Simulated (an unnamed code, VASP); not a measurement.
# InAs: VASP beside the unnamed code

One calculation is typed for both programs; each brings its own data sets. How far apart do they land? The cell is taken from a series of runs on this material, whose earlier steps may have relaxed, scaled, displaced or heated it; both programs get it as it stands.

Program: the unnamed code. Level of theory: plane waves, with VASP 6.6.1 beside it; PBEsol. Results are calculated unless marked as measured.

### 1. Set-up

It takes space group I-4m2 (No. 119, tetragonal). Conventional cell: a = 4.336 Å, b = 4.336 Å, c = 5.965 Å, α = 90.00°, β = 90.00°, γ = 90.00°. Nearest to As lie 4 In at 2.63 Å. Nearest to In lie 4 As at 2.63 Å. Farther neighbours are not listed.

### 2. VASP: zone-centre phonons, PBEsol

Second derivatives magnify differences that forces hide, and they need a tight electronic threshold.

Lines of VASP's logs that name or quote its potential files are left out.

File INCAR:

```
SYSTEM = InAs
PREC = Accurate
ENCUT = 500
EDIFF = 1E-08
NELM = 120
ISMEAR = 1
SIGMA = 0.2
LREAL = .FALSE.
ALGO = Normal
GGA = PS
NBANDS = 15
LORBIT = 11
LWAVE = .FALSE.
LCHARG = .FALSE.
ISIF = 2
IBRION = 8
LASPH = .TRUE.
GGA_COMPAT = .FALSE.
EFERMI = MIDGAP
KPAR = 2
```

File POSCAR:

```
InAs
1.0
    0.0000000000      3.0662259263      2.9826689175
    3.0662259263      0.0000000000      2.9826689175
    3.0662259263      3.0662259263      0.0000000000
As In
1 1
Direct
    0.7500000000      0.7500000000      0.7500000000
    0.0000000000      0.0000000000      0.0000000000
```

File KPOINTS:

```
Automatic mesh
0
Gamma
12 12 12
0 0 0
```

PAW data sets: As and In_d (PBE family, release 64).

Started as:

```bash
$ mpirun -np 2 vasp_std
```

Numbers of over 12 decimals in the logs are rounded to 6 here.

Output:

```text
[banner, memory and clock lines left out]
running    2 mpi-ranks, on    1 nodes
 distrk:  each k-point on    1 cores,    2 groups
 distr:  one band on    1 cores,    1 groups

 POSCAR found type information on POSCAR AsIn
 POSCAR found :  2 types and       2 ions
|                                                                             |
|               ----> ADVICE to this user running VASP <----                  |
|                                                                             |
|     You enforced a specific xc type in the INCAR file but a different       |
|     [... a line on the potential file left out ...]
|     I HOPE YOU KNOW WHAT YOU ARE DOING!                                     |
|                                                                             |

 LDA part: xc-table for (Slater+PW92), standard interpolation
 POSCAR, INCAR and KPOINTS ok, starting setup
 FFT: planning ... GRIDC
 FFT: planning ... GRID_SOFT
 FFT: planning ... GRID
 WAVECAR not read
 entering main loop
       N       E                     dE             d eps       ncg     rms          rms(c)
DAV:   1     0.110508599974E+03    0.11051E+03   -0.82060E+03  4939   0.125E+03
DAV:   2    -0.120684649551E+01   -0.11172E+03   -0.10748E+03  5282   0.299E+02
DAV:   3    -0.858531942361E+01   -0.73785E+01   -0.73403E+01  6353   0.779E+01
DAV:   4    -0.877143178241E+01   -0.18611E+00   -0.18607E+00  5964   0.139E+01
DAV:   5    -0.877974115068E+01   -0.83094E-02   -0.83092E-02  7410   0.248E+00    0.435E+00
DAV:   6    -0.851907622477E+01    0.26066E+00   -0.40032E-01  7769   0.119E+01    0.238E+00
DAV:   7    -0.848819330550E+01    0.30883E-01   -0.10861E-01  6903   0.339E+00    0.682E-01
DAV:   8    -0.848664128697E+01    0.15520E-02   -0.12571E-02  6334   0.136E+00    0.192E-01
DAV:   9    -0.848687935791E+01   -0.23807E-03   -0.87432E-04  6164   0.283E-01    0.109E-01
DAV:  10    -0.848694677211E+01   -0.67414E-04   -0.12562E-04  7566   0.164E-01    0.661E-02
DAV:  11    -0.848696556960E+01   -0.18797E-04   -0.55115E-05  5702   0.107E-01    0.499E-02
DAV:  12    -0.848696554198E+01    0.27619E-07   -0.58239E-06  5694   0.274E-02    0.786E-03
DAV:  13    -0.848696563814E+01   -0.96159E-07   -0.12035E-06  6542   0.608E-03    0.362E-03
DAV:  14    -0.848696557929E+01    0.58847E-07   -0.64466E-08  5997   0.254E-03    0.144E-03
DAV:  15    -0.848696562720E+01   -0.47908E-07   -0.25741E-09  4552   0.718E-04    0.485E-04
DAV:  16    -0.848696564123E+01   -0.14029E-07   -0.14820E-09  3586   0.338E-04    0.103E-04
DAV:  17    -0.848696564333E+01   -0.21053E-08   -0.92309E-10  3131   0.235E-04
   1 F= -.84869656E+01 E0= -.84871187E+01  d E =0.459282E-03
 Linear response reoptimize wavefunctions to high precision
DAV:   1    -0.848696564447E+01   -0.11421E-08   -0.16094E-10  4055   0.163E-04
DAV:   2    -0.848696564450E+01   -0.23874E-10   -0.50968E-11  2991   0.676E-05
 Linear response DOF=           4
 Linear response progress:
  Degree of freedom:   1/  4
       N       E                     dE             d eps       ncg     rms          rms(c)
RMM:   1    -0.468213054478E-01   -0.46821E-01    0.64534E-02 29461   0.153E+00
RMM:   2    -0.443772089017E-01    0.24441E-02    0.14906E-03 22353   0.568E-01    0.107E-01
RMM:   3    -0.450795275627E-01   -0.70232E-03   -0.18268E-03 26419   0.238E-01    0.467E-02
RMM:   4    -0.452900517068E-01   -0.21052E-03   -0.14390E-04 26740   0.791E-02    0.113E-02
RMM:   5    -0.453307405745E-01   -0.40689E-04   -0.17285E-05 27640   0.315E-02    0.529E-03
RMM:   6    -0.453159505129E-01    0.14790E-04   -0.20560E-06 26722   0.867E-03    0.151E-03
RMM:   7    -0.453144853210E-01    0.14652E-05   -0.19401E-07 29153   0.255E-03    0.101E-03
RMM:   8    -0.453152149428E-01   -0.72962E-06   -0.10392E-07 26848   0.113E-03    0.496E-04
RMM:   9    -0.453158519392E-01   -0.63700E-06   -0.33151E-08 27706   0.394E-04    0.911E-05
RMM:  10    -0.453158992699E-01   -0.47331E-07   -0.52718E-08 30074   0.154E-04    0.642E-05
RMM:  11    -0.453158994928E-01   -0.22290E-09   -0.58831E-08 28184   0.579E-05    0.108E-05
 first order change of Fermi-energy   0.16362E-03
 force on displaced ion       1 direction 1 :  -7.384  -0.000  -0.000
 Linear response progress:
  Degree of freedom:   2/  4
       N       E                     dE             d eps       ncg     rms          rms(c)
RMM:   1    -0.466025346514E-01   -0.46603E-01    0.63789E-02 17115   0.151E+00
RMM:   2    -0.443226482441E-01    0.22799E-02    0.12545E-03 13289   0.557E-01    0.103E-01
RMM:   3    -0.449740548746E-01   -0.65141E-03   -0.17683E-03 15422   0.229E-01    0.455E-02
RMM:   4    -0.451705831023E-01   -0.19653E-03   -0.13461E-04 15622   0.769E-02    0.111E-02
RMM:   5    -0.452120667096E-01   -0.41484E-04   -0.16132E-05 16039   0.307E-02    0.481E-03
RMM:   6    -0.451991466276E-01    0.12920E-04   -0.18628E-06 15644   0.820E-03    0.145E-03
RMM:   7    -0.451966790440E-01    0.24676E-05   -0.16284E-07 17009   0.246E-03    0.872E-04
RMM:   8    -0.451974142020E-01   -0.73516E-06   -0.33725E-08 15392   0.105E-03    0.390E-04
RMM:   9    -0.451979754923E-01   -0.56129E-06    0.57124E-09 16358   0.338E-04    0.921E-05
RMM:  10    -0.451980373807E-01   -0.61888E-07    0.31336E-08 17513   0.133E-04    0.536E-05
RMM:  11    -0.451980317600E-01    0.56207E-08   -0.44774E-08 16509   0.502E-05    0.108E-05
 first order change of Fermi-energy   0.97189E-03
 force on displaced ion       1 direction 3 :   0.000   0.000  -7.282
 Linear response progress:
  Degree of freedom:   3/  4
       N       E                     dE             d eps       ncg     rms          rms(c)
RMM:   1    -0.233462678617E+00   -0.23346E+00   -0.97418E-02 19297   0.485E+00
RMM:   2    -0.235942451415E+00   -0.24798E-02   -0.13121E-02 24284   0.103E+00    0.780E-02
RMM:   3    -0.235880795699E+00    0.61656E-04   -0.15494E-03 26322   0.319E-01    0.386E-02
RMM:   4    -0.235673637429E+00    0.20716E-03   -0.14777E-04 27121   0.108E-01    0.211E-02
RMM:   5    -0.235617068739E+00    0.56569E-04   -0.23385E-05 28054   0.397E-02    0.737E-03
RMM:   6    -0.235613381459E+00    0.36873E-05   -0.28877E-06 28059   0.137E-02    0.187E-03
RMM:   7    -0.235624016515E+00   -0.10635E-04   -0.99003E-08 28810   0.404E-03    0.778E-04
RMM:   8    -0.235623017213E+00    0.99930E-06    0.15405E-07 28472   0.172E-03    0.407E-04
RMM:   9    -0.235622643012E+00    0.37420E-06    0.24435E-07 29320   0.761E-04    0.693E-05
RMM:  10    -0.235622618455E+00    0.24557E-07    0.19149E-07 30474   0.323E-04    0.368E-05
RMM:  11    -0.235622638432E+00   -0.19978E-07    0.30403E-07 30214   0.153E-04    0.178E-05
RMM:  12    -0.235622665478E+00   -0.27045E-07    0.15729E-07 29389   0.852E-05    0.491E-06
RMM:  13    -0.235622698887E+00   -0.33410E-07    0.76856E-08 28681   0.520E-05    0.530E-06
RMM:  14    -0.235622690020E+00    0.88670E-08    0.52873E-08 28260   0.326E-05    0.459E-06
 first order change of Fermi-energy  -0.35376E-04
 force on displaced ion       2 direction 1 :  -7.384  -0.000   0.000
 Linear response progress:
  Degree of freedom:   4/  4
       N       E                     dE             d eps       ncg     rms          rms(c)
RMM:   1    -0.233282769999E+00   -0.23328E+00   -0.94101E-02 11360   0.487E+00
RMM:   2    -0.235791789059E+00   -0.25090E-02   -0.12648E-02 14212   0.102E+00    0.754E-02
RMM:   3    -0.235712091091E+00    0.79698E-04   -0.14800E-03 15471   0.312E-01    0.373E-02
RMM:   4    -0.235491151487E+00    0.22094E-03   -0.13738E-04 15835   0.104E-01    0.200E-02
RMM:   5    -0.235427252632E+00    0.63899E-04   -0.23308E-05 16390   0.386E-02    0.724E-03
RMM:   6    -0.235421494379E+00    0.57583E-05   -0.30549E-06 16356   0.127E-02    0.185E-03
RMM:   7    -0.235432090191E+00   -0.10596E-04   -0.34023E-07 16777   0.366E-03    0.767E-04
RMM:   8    -0.235431389582E+00    0.70061E-06   -0.16916E-08 16598   0.152E-03    0.411E-04
RMM:   9    -0.235431282975E+00    0.10661E-06    0.10762E-08 17067   0.631E-04    0.790E-05
RMM:  10    -0.235431176049E+00    0.10693E-06    0.15140E-07 17738   0.252E-04    0.398E-05
RMM:  11    -0.235431179765E+00   -0.37167E-08    0.13036E-07 17602   0.118E-04    0.121E-05
RMM:  12    -0.235431212669E+00   -0.32904E-07    0.71540E-08 16783   0.670E-05    0.827E-06
RMM:  13    -0.235431238992E+00   -0.26323E-07    0.40987E-08 17828   0.401E-05    0.260E-06
RMM:  14    -0.235431233967E+00    0.50248E-08    0.24419E-08 15346   0.263E-05    0.845E-06
 first order change of Fermi-energy  -0.55492E-04
 force on displaced ion       2 direction 3 :   0.000   0.000  -7.274
 Linear response finished
```

Hardware: 2 MPI ranks of Intel Xeon 6975P-C (Granite Rapids), shared host.

Parts of OUTCAR (step 2):

```text
ion  position               nearest neighbor table
   1  0.750  0.750  0.750-   2 2.63   2 2.63   2 2.63   2 2.63
   2  0.000  0.000  0.000-   1 2.63   1 2.63   1 2.63   1 2.63

  LATTYP: Found a body centered tetragonal cell.
 ALAT       =     4.3362982903
 C/A-ratio  =     1.3756751579

 Subroutine GETGRP returns: Found  8 space group operations
 (whereof  8 operations were pure point group operations)

The static configuration has the point symmetry D_2d.

 Found    163 irreducible k-points:

   k-points           NKPTS =    163   k-points in BZ     NKDIM =    163   number of bands    NBANDS=     15

   dimension x,y,z NGX =    32 NGY =   32 NGZ =   32
   dimension x,y,z NGXF=    64 NGYF=   64 NGZF=   64

   ENCUT  =  500.0 eV  36.75 Ry    6.06 a.u.   7.80  7.80  7.91*2*pi/ulx,y,z

   NELECT =      18.0000    total number of electrons

 k-points in reciprocal lattice and weights: Automatic mesh
   0.00000000  0.00000000  0.00000000       0.001
   0.08333333  0.00000000  0.00000000       0.005
   0.16666667 -0.00000000  0.00000000       0.005
   0.25000000  0.00000000  0.00000000       0.005
   0.33333333 -0.00000000  0.00000000       0.005
   0.41666667  0.00000000  0.00000000       0.005
   0.50000000  0.00000000  0.00000000       0.002
   0.08333333  0.08333333  0.00000000       0.001
   0.16666667  0.08333333  0.00000000       0.005
[...]
-0.33333333  0.16666667  0.50000000       0.002
  -0.25000000  0.25000000  0.50000000       0.001

 average (electrostatic) potential at core
       1 -49.6357       2 -96.5568

  Total        0.0289219      0.0289219      0.3384435      0.0000000     -0.0000000      0.0000000
  in kB        0.8262171      0.8262171      9.6683737      0.0000000     -0.0000000      0.0000000
  external PRESSURE =       3.7736027 kB  Pullay stress =       0.0000000 kB

  energy-cutoff  :      500.00
  volume of cell :       56.08
      direct lattice vectors                 reciprocal lattice vectors
     0.000000000  3.066225926  2.982668917    -0.163066914  0.163066914  0.167635099
     3.066225926  0.000000000  2.982668917     0.163066914 -0.163066914  0.167635099
     3.066225926  3.066225926  0.000000000     0.163066914  0.163066914 -0.167635099

 POSITION                                       TOTAL-FORCE (eV/Angst)
 -----------------------------------------------------------------------------------
      4.59934      4.59934      4.47400        -0.000000     -0.000000     -0.000000
      0.00000      0.00000      0.00000         0.000000      0.000000      0.000000
 -----------------------------------------------------------------------------------
    total drift:                                0.000000      0.000000     -0.000000

 Eigenvectors and eigenvalues of the dynamical matrix
 ----------------------------------------------------

   1 f  =    6.309024 THz    39.640767 2PiTHz  210.446389 cm-1    26.092015 meV
             X         Y         Z           dx          dy          dz
      4.599339  4.599339  4.474003     0.000000   -0.777907    0.000000
      0.000000  0.000000  0.000000    -0.000000    0.628379   -0.000000

   2 f  =    6.309024 THz    39.640767 2PiTHz  210.446389 cm-1    26.092015 meV
             X         Y         Z           dx          dy          dz
      4.599339  4.599339  4.474003     0.777907    0.000000    0.000000
      0.000000  0.000000  0.000000    -0.628379   -0.000000    0.000000

   3 f  =    6.264031 THz    39.358069 2PiTHz  208.945592 cm-1    25.905940 meV
             X         Y         Z           dx          dy          dz
      4.599339  4.599339  4.474003     0.000000   -0.000000   -0.778078
      0.000000  0.000000  0.000000    -0.000000    0.000000    0.628168

   4 f/i=    0.000012 THz     0.000073 2PiTHz    0.000390 cm-1     0.000048 meV
             X         Y         Z           dx          dy          dz
      4.599339  4.599339  4.474003     0.118943    0.617020    0.000000
      0.000000  0.000000  0.000000     0.147246    0.763844    0.000000

   5 f/i=    0.000012 THz     0.000073 2PiTHz    0.000390 cm-1     0.000048 meV
             X         Y         Z           dx          dy          dz
      4.599339  4.599339  4.474003     0.617020   -0.118943   -0.000000
      0.000000  0.000000  0.000000     0.763844   -0.147246   -0.000000

   6 f/i=    0.001714 THz     0.010768 2PiTHz    0.057168 cm-1     0.007088 meV
             X         Y         Z           dx          dy          dz
      4.599339  4.599339  4.474003     0.000000   -0.000000    0.628168
      0.000000  0.000000  0.000000     0.000000   -0.000000    0.778078

 ELASTIC MODULI CONTR FROM IONIC RELAXATION (kBar)
 Direction    XX          YY          ZZ          XY          YZ          ZX
 --------------------------------------------------------------------------------
 XX           0.0000      0.0000      0.0000      0.0000      0.0000      0.0000
 YY           0.0000      0.0000      0.0000      0.0000      0.0000      0.0000
 ZZ           0.0000      0.0000      0.0000      0.0000      0.0000      0.0000
 XY           0.0000      0.0000      0.0000   -218.3790      0.0000      0.0000
 YZ           0.0000      0.0000      0.0000      0.0000   -226.9140      0.0000
 ZX           0.0000      0.0000      0.0000      0.0000      0.0000   -205.5995
 --------------------------------------------------------------------------------
```

(Continued in part 2 of 2.)

[Lines on the potential files, build, host, timing and source positions are cut from VASP's logs without a mark.]

[Logs are printed without paths, hosts, clocks, repeated set-up lines and the standing remarks that a program may print on its own settings, such as how far it seeks lower states.]

[Hosts, paths, dates, database ids (printed as entryN), source tags and the programs' standing remarks are cut or masked in the printed files.]

[VASP runs that did not converge can be left out without a line of their own.]
